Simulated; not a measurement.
# Electric field gradients in Na3ClO

```xyz
5
Lattice="4.4960 0.0000 0.0000 0.0000 4.4960 0.0000 0.0000 0.0000 4.4960" Properties=species:S:1:pos:R:3 pbc="T T T"
Na    2.2480    0.0000    0.0000
Na    0.0000    2.2480    0.0000
Na    0.0000    0.0000    2.2480
Cl    2.2480    2.2480    2.2480
O     0.0000    0.0000    0.0000
```

Atoms are numbered in the order listed.

The conventional cell has a = 4.496 Å, b = 4.496 Å, c = 4.496 Å, α = 90.00°, β = 90.00°, γ = 90.00°. Na (atom 1) has 2 O at 2.25 Å as nearest neighbours. Cl (atom 4) has 12 Na at 3.18 Å as nearest neighbours. O (atom 5) is surrounded by 6 Na at 2.25 Å.

The cell is COD entry 9007768, as deposited and not checked against the literature; nothing was relaxed.

Methods: DFT, PBE, all-electron PAW with datasets made for the crystal, scalar-relativistic; DFT, PBE, PAW with the program's default frozen-core files, scalar-relativistic.

For the crystal-made all-electron datasets (AE datasets): a Γ-centred 5×5×5 k mesh, Fermi–Dirac smearing of 0.03 eV, cutoff 280 eV (chosen by the program for this cell), no spin polarisation. PAW takes a cutoff of 420 eV at this cell. The runs share mesh, smearing and spin set-up.

Vzz is the principal value of largest size of the traceless field-gradient tensor, in 10²¹ V/m², and η = (Vxx − Vyy)/Vzz with |Vzz| ≥ |Vyy| ≥ |Vxx|.

Q: Give the field gradient at each independent site.

A: 
| site | site symmetry | Vzz (η), AE datasets | Vzz (η), PAW |
| --- | --- | --- | --- |
| Na1 | 4/mm.m | -4.55 (η = 0.00) | -4.44 (η = 0.00) |
| Cl4 | m-3m | 0 (under 0.004) | 0 (under 0.004) |
| O5 | m-3m | 0 (under 0.004) | 0 (under 0.004) |

Q: Taking Q(Na-23) = 0.104 b, what quadrupole coupling constant follows at Na1 from AE datasets?

A: Cq = eQVzz/h = 24.180 MHz × 0.104 × (-4.55) = -11.4 MHz.

Time and hardware: of two timed runs behind this (inputs of 5 atoms), the shorter needed 4.2 s of wall time and the longer 8.6 s, on 2 threads (processor not recorded). The program was a development build.
